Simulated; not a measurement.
## BH6N: field gradients at two levels of theory

Cell: a Materials Project structure (computed, not necessarily an observed phase).

Space group P2_1 (No. 4); a = 4.5118, b = 5.5033, c = 4.7014 Å, β = 92.14°.

| site | Wyckoff | site symmetry | x | y | z |
| --- | --- | --- | --- | --- | --- |
| B | 2a | 1 | 0.8441 | 0.1220 | 0.1600 |
| H3 | 2a | 1 | 0.7658 | 0.3654 | 0.5280 |
| H5 | 2a | 1 | 0.4777 | 0.3555 | 0.2989 |
| H7 | 2a | 1 | 0.7741 | 0.5119 | 0.2241 |
| H9 | 2a | 1 | 0.7757 | 0.1345 | 0.9076 |
| H11 | 2a | 1 | 0.1125 | 0.1301 | 0.1911 |
| H13 | 2a | 1 | 0.7456 | 0.9366 | 0.2627 |
| N | 2a | 1 | 0.7063 | 0.3523 | 0.3145 |

One atom of each set is listed.

First run. The numbers come from a DFT calculation (PBE, plane waves and PAW, scalar-relativistic, 420 eV cutoff, Γ-centred 7×6×7 k-points, Fermi–Dirac smearing 0.05 eV).

```json
{"site": "B", "V_zz (10²¹ V/m²)": "1.58", "η": "0.06"}
{"site": "H3", "V_zz (10²¹ V/m²)": "3.10", "η": "0.02"}
{"site": "H5", "V_zz (10²¹ V/m²)": "3.15", "η": "0.02"}
{"site": "H7", "V_zz (10²¹ V/m²)": "3.21", "η": "0.03"}
{"site": "H9", "V_zz (10²¹ V/m²)": "1.87", "η": "0.06"}
{"site": "H11", "V_zz (10²¹ V/m²)": "1.87", "η": "0.06"}
{"site": "H13", "V_zz (10²¹ V/m²)": "1.84", "η": "0.07"}
{"site": "N", "V_zz (10²¹ V/m²)": "-2.64", "η": "0.07"}
```

Second run. The same atoms and settings, except that the functional is r2SCAN and the cutoff is 500 eV.

(1) Given the first result, estimate the second.

## Answers

(1) 

```csv
site,V_zz,η,change of V_zz
B,1.56,0.05,-0.02
H3,3.03,0.02,-0.07
H5,3.09,0.02,-0.06
H7,3.15,0.03,-0.06
H9,1.86,0.06,-0.01
H11,1.86,0.06,-0.01
H13,1.83,0.08,-0.01
N,-2.83,0.06,-0.19
```

The largest change of V_zz is on N, from -2.64 to -2.83. In per cent, |V_zz| changes by -1 on B, -2 to 0 on H, +7 on N (all sites that start above 0.5).

The lattice is static: at room temperature NH₃ may turn and average the couplings of its hydrogen.
For the second run: The largest force is 0.5 eV/Å, so the atoms aren't at the calculated equilibrium and relaxing them would move these values.

Timing: of two timed runs behind this (inputs of 16 atoms), the shorter took 46 s of wall time and the longer 85 s, on one thread of AMD EPYC 7R43 (Zen 3). Launch command: `dft run input.yaml --threads 1 --pin off --max-ram 2560MiB --backend cpu --events-out ev --progress --plain --runs-dir out`. The hosts were shared, and the program was a development build.
